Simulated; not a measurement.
SnS, DFT, PBE, all-electron LAPW, scalar-relativistic, run on 1 thread of Arm Neoverse V1 on a shared host.

The cell is COD entry 1537798, as deposited and not checked against the literature; nothing was relaxed.

Command: `dft run input.yaml --threads 1 --pin off --max-ram 2048MiB --backend cpu --events-out ev --progress --plain --runs-dir out`

```yaml
crystal:
  lattice:
    - [0.0, 2.9, 2.9]
    - [2.9, 0.0, 2.9]
    - [2.9, 2.9, 0.0]
  atoms:
    - { symbol: Sn, position: [0.5, 0.5, 0.5] }
    - { symbol: S, position: [0.0, 0.0, 0.0] }
kpoints:
  mp_grid: { grid: [9, 9, 9] }
scf:
  occupations: { method: fermi_dirac, width: 0.03 }
hamiltonian:
  xc: pbe
  pseudopotentials: { kind: all_electron, lapw: { basis_error: 0.0005 } }
output:
  forces: true
  stress: true
  eigenvalues: true
basis:
  ecutwfc: 90
```

(1) How large is the problem that the program sets up?

(2) Estimate the wall time and the peak memory.

Results:

(1) 35 irreducible k-points, 113 plane waves at Γ, 22 bands.

(2) 4.8 s of wall time for 7 SCF iterations, with a peak of 0.25 GiB. Times on shared machines scatter by tens of per cent.
